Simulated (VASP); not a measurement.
# SiC: NMR shieldings, part 3 of 5

Aim: NMR shielding tensors and field gradients of SiC. The cell has space group P6_3mc, a computed entry that need not be the common form of this compound. The start is a computed cell from the Materials Project.

VASP 6.6.1, plane waves and PAW; the level of theory is named at each step.

So far. Step 2 (Relaxation): At LDA, with these data sets, the largest force is down to 0.0061 eV/Å. Step 3 (Ground state): The cell has a gap of 2.17 eV on this mesh and a pressure of -2.1 GPa, which holds the misfit of the given cell and coordinates with this functional, and any error of cutoff, mesh and data sets.

### 4. Shielding tensors (continued)

Level of this step: chemical shifts by linear response (GIPAW), LDA; plane waves and PAW (Si, C) (VASP).

From OUTCAR (step 4):

```text
 Found     20 irreducible k-points:

   ENCUT  =  560.0 eV  41.16 Ry    6.42 a.u.   5.93  5.93 19.43*2*pi/ulx,y,z

   NELECT =      32.0000    total number of electrons

  Total       -1.7833246     -1.7833246     -1.8154532     -0.0000000     -0.0000000      0.0000000
  in kB      -34.6311340    -34.6311340    -35.2550516     -0.0000000     -0.0000000      0.0000000
  external PRESSURE =     -34.8391065 kB  Pullay stress =       0.0000000 kB

  energy-cutoff  :      560.00
  volume of cell :       82.50
      direct lattice vectors                 reciprocal lattice vectors
     3.075694150  0.000000000  0.000000000     0.325129857  0.187713811  0.000000000
    -1.537847075  2.663629268  0.000000000     0.000000000  0.375427621  0.000000000
     0.000000000  0.000000000 10.070646480     0.000000000  0.000000000  0.099298491

 POSITION                                       TOTAL-FORCE (eV/Angst)
 -----------------------------------------------------------------------------------
      0.00000      0.00000      1.89222         0.000000     -0.000000     -0.002574
      0.00000      0.00000      6.92754        -0.000000      0.000000     -0.002574
     -0.00000      1.77575      4.40935         0.000000      0.000000      0.005284
      1.53785      0.88788      9.44468        -0.000000     -0.000000      0.005284
      0.00000      0.00000      0.00463        -0.000000      0.000000     -0.002462
      0.00000      0.00000      5.03996        -0.000000     -0.000000     -0.002462
     -0.00000      1.77575      2.51567        -0.000000     -0.000000     -0.000248
      1.53785      0.88788      7.55100         0.000000      0.000000     -0.000248
 -----------------------------------------------------------------------------------
    total drift:                               -0.000000     -0.000000      0.000018

 Electric field gradients after diagonalization (V/A^2)
 (convention: |V_zz| > |V_xx| > |V_yy|)
----------------------------------------------------------------------
 ion       V_xx      V_yy      V_zz     asymmetry (V_yy - V_xx)/ V_zz
----------------------------------------------------------------------
   1      -1.774    -1.774     3.548       0.000
   2      -1.774    -1.774     3.548       0.000
   3      -0.154    -0.153     0.307       0.001
   4      -0.154    -0.153     0.307       0.001
   5      -0.270    -0.270     0.540       0.001
   6      -0.270    -0.270     0.540       0.001
   7      -1.107    -1.107     2.214       0.000
   8      -1.107    -1.107     2.214       0.000
----------------------------------------------------------------------

  ORBITAL MAGNETIC SUSCEPTIBILITY, excluding core contribution
 -------------------------------------------------------------
  Approximate magnetic susceptibility, pGv (10^-6 cm^3/mole)
     1        -50.487584         -0.000000          0.000000
     2         -0.000000        -50.495317          0.000000
     3          0.000000          0.000000        -95.621446
 -------------------------------------------------------------
  Approximate magnetic susceptibility, vGv (10^-6 cm^3/mole)
     1        -41.160966         -0.000000          0.000000
     2         -0.000000        -41.176683          0.000000
     3          0.000000          0.000000        -79.974478

  CSA tensor (J. Mason, Solid State Nucl. Magn. Reson. 2, 285 (1993))
  for chemical shielding  (including the isotropic core contribution)

  BDIR labels direction of applied magnetic field (i.e. B0)
  For BDIR==1, B0 along x-axis, etc.
  Induced field listed along cartesian directions for each BDIR
 ------------------------------------------------------------------------------------------
                 EXCLUDING G=0 CONTRIBUTION              INCLUDING G=0 CONTRIBUTION
 ------------------------------------------------------------------------------------------
  ion  BDIR            X           Y           Z                X           Y           Z
          (   iso_shield        span        skew ) (   iso_shield        span        skew )
 ------------------------------------------------------------------------------------------
    1     1     332.5865     -0.0000     -0.0000         342.8116     -0.0000     -0.0000
          2      -0.0000    332.5876     -0.0003          -0.0000    342.8141     -0.0003
          3       0.0000      0.0009    341.1793           0.0000      0.0009    359.0146
          (     335.4511      8.5928      0.9997 ) (     348.2134     16.2030      0.9997 )

    2     1     332.5865     -0.0000      0.0000         342.8116     -0.0000      0.0000
          2      -0.0000    332.5876      0.0003          -0.0000    342.8141      0.0003
          3      -0.0000     -0.0009    341.1793          -0.0000     -0.0009    359.0146
          (     335.4511      8.5928      0.9997 ) (     348.2134     16.2030      0.9997 )

    3     1     337.4000     -0.0000     -0.0000         347.6252     -0.0000     -0.0000
          2      -0.0000    337.4023     -0.0003          -0.0000    347.6287     -0.0003
          3       0.0000      0.0043    324.7337           0.0000      0.0043    342.5690
          (     333.1787     12.6685     -0.9996 ) (     345.9410      5.0597     -0.9986 )

    4     1     337.4000     -0.0000      0.0000         347.6252     -0.0000      0.0000
          2      -0.0000    337.4023      0.0003          -0.0000    347.6287      0.0003
          3      -0.0000     -0.0043    324.7337          -0.0000     -0.0043    342.5690
          (     333.1787     12.6685     -0.9996 ) (     345.9410      5.0597     -0.9986 )

    5     1     148.7131     -0.0000     -0.0000         158.9382     -0.0000     -0.0000
          2      -0.0000    148.7146     -0.0005          -0.0000    158.9410     -0.0005
          3      -0.0000     -0.0005    137.3176          -0.0000     -0.0005    155.1529
          (     144.9151     11.3970     -0.9997 ) (     157.6774      3.7881     -0.9985 )

    6     1     148.7131     -0.0000      0.0000         158.9382     -0.0000      0.0000
          2      -0.0000    148.7146      0.0005          -0.0000    158.9410      0.0005
          3       0.0000      0.0005    137.3176           0.0000      0.0005    155.1529
          (     144.9151     11.3970     -0.9997 ) (     157.6774      3.7881     -0.9985 )

    7     1     130.7568     -0.0000      0.0000         140.9819     -0.0000      0.0000
          2      -0.0000    130.7583      0.0004          -0.0000    140.9847      0.0004
          3       0.0000      0.0007    145.0326           0.0000      0.0007    162.8679
          (     135.5159     14.2758      0.9998 ) (     148.2782     21.8860      0.9997 )

    8     1     130.7568     -0.0000     -0.0000         140.9819     -0.0000     -0.0000
          2      -0.0000    130.7583     -0.0004          -0.0000    140.9847     -0.0004
          3      -0.0000     -0.0007    145.0326          -0.0000     -0.0007    162.8679
          (     135.5159     14.2758      0.9998 ) (     148.2782     21.8860      0.9997 )
 ------------------------------------------------------------------------------------------

[... 7 parts as in an earlier step ...]

[... 1 further part left out ...]
```

Numbers from this step:

```yaml
free_energy_toten: -66.5680 eV
fermi_energy: 8.276 eV
pressure: -3.484 GPa
gap_on_the_k_mesh: 2.167 eV
least_direct_gap_on_the_k_mesh: 3.291 eV
```

Valence and core; the G = 0 term is that of a spherical sample. NMR shielding, by row:

```
atom  isotropic shielding (ppm)  span (ppm)     skew  isotropic shielding without the G = 0 term (ppm)
 Si1                      348.2        16.2   0.9997                                             335.5
 Si2                      348.2        16.2   0.9997                                             335.5
 Si3                      345.9        5.06  -0.9986                                             333.2
 Si4                      345.9        5.06  -0.9986                                             333.2
  C5                      157.7       3.788  -0.9985                                             144.9
  C6                      157.7       3.788  -0.9985                                             144.9
  C7                      148.3       21.89   0.9997                                             135.5
  C8                      148.3       21.89   0.9997                                             135.5
```

Ordered as |Vzz| ≥ |Vxx| ≥ |Vyy|, the program's way. Electric field gradients, by row:

| atom | Vxx (V/Å²) | Vyy (V/Å²) | Vzz (V/Å²) | asymmetry |
| --- | --- | --- | --- | --- |
| Si1 | -1.774 | -1.774 | 3.548 | 0 |
| Si2 | -1.774 | -1.774 | 3.548 | 0 |
| Si3 | -0.154 | -0.153 | 0.307 | 0.001 |
| Si4 | -0.154 | -0.153 | 0.307 | 0.001 |
| C5 | -0.27 | -0.27 | 0.54 | 0.001 |
| C6 | -0.27 | -0.27 | 0.54 | 0.001 |
| C7 | -1.107 | -1.107 | 2.214 | 0 |
| C8 | -1.107 | -1.107 | 2.214 | 0 |

Wall times in the study that this comes from, which may hold more runs than are used here (VASP, LDA, SiC, 8 atoms), all on 4 MPI ranks of Intel Xeon Platinum 8259CL at 2.50GHz (Skylake/Cascade Lake), shared host:

| run | k-mesh | cutoff | runs | wall time |
| --- | --- | --- | --- | --- |
| relaxation of atoms | 8×8×2 | 520 eV | 1 | 19 s |
| SCF | 8×8×3 | 520 eV | 1 | 20 s |
| NMR shieldings and field gradients | 8×8×3 | 560 eV | 2 | 10 to 11 min each |

[end of part 3 of 5]

[Lines on the potential files, build, host, timing and source positions are cut from VASP's logs without a mark.]

[Logs are printed without paths, hosts, clocks, repeated set-up lines and the standing remarks that a program may print on its own settings, such as how far it seeks lower states.]

[Hosts, paths, dates, database ids (printed as entryN), source tags and the programs' standing remarks are cut or masked in the printed files.]
